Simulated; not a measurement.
Runs of the program on TaMoW. Symmetry: Fmm2, No. 42, orthorhombic system. Conventional cell: a = 3.204 Å, b = 4.572 Å, c = 13.494 Å, α = 90.00°, β = 90.00°, γ = 90.00°. Around W (site symmetry mm2) lie 2 Mo at 2.70 Å and 4 W at 2.79 Å and 2 Ta at 2.80 Å. Ta (site symmetry mm2) is surrounded by 2 Mo at 2.78 Å and 4 Ta at 2.79 Å and 2 W at 2.80 Å. Around Mo (site symmetry mm2) lie 2 W at 2.70 Å and 2 Ta at 2.78 Å and 4 Mo at 2.79 Å. The cell comes from a database or a generator and needn't be the stable form of this composition.

| task | level | spin | cutoff (eV) | points for each segment of the path | atoms under strain | gap on the mesh (eV) | pressure (GPa) | V0 of scaled cells (Å³/atom) | B0 (GPa) | largest force (eV/Å) |
| --- | --- | --- | --- | --- | --- | --- | --- | --- | --- | --- |
| band structure | PBEsol | SOC, no magnetisation | 420 | 14 | - | none | -5.8 | - | - | (a) |
| equation of state | LDA | off | 420 | - | - | - | - | 15.78 | 284 | - |
| elastic constants | PBEsol | off | 420 | - | clamped | none | (c) | - | - | (b) |
| phonons | PBEsol | off | 420 | - | - | none | - | - | - | - |
| equation of state | r2SCAN | off | 500 | - | - | - | - | 16.37 | 266 | - |

Alike in all rows: potentials or basis built-in PAW; cell as given; k mesh 10 × 10 × 10; smearing fermi-dirac 0.05 eV.

Fill in the values left out.

(a) 0.05; (b) 0.03; (c) -5.9.

Caveats: the PAW data sets come from PBE, with cores solved anew for the run's functional, which leaves a small shift of forces and pressure (some runs); the cell was scaled at fixed shape and fractional positions, which overstates the stiffness of a crystal with free parameters, most of all of layers and chains (some runs); the cell is more than 3 GPa from zero pressure, which shifts response properties (some runs); elastic constants of metals need much finer meshes, so these are rough (some runs); the PAW data sets were made with another functional, which shifts forces and pressure a little (some runs).

A k mesh can miss the band edges, and rows without SOC leave out spin-orbit coupling on Mo, Ta, W.

A gap of «none» marks a metal or a gap under the smearing width.

Wall time of the runs: LDA equation of state (3 atoms), 1.9 min; PBEsol band structure with spin-orbit coupling (3 atoms), 3 min; r2SCAN equation of state (3 atoms), 5 min; PBEsol elastic-constant run (3 atoms), 5.2 min; PBEsol phonon run, 12 min. They ran on 2 threads of Arm Neoverse N1. Launch command of the longest: `dft run input.yaml --threads 2 --pin off --max-ram 5632MiB --backend cpu --events-out ev --progress --plain --runs-dir out`. The times give a sense of scale, and aren't a controlled comparison. The hosts were shared, so the times are rough. The program was a development build.
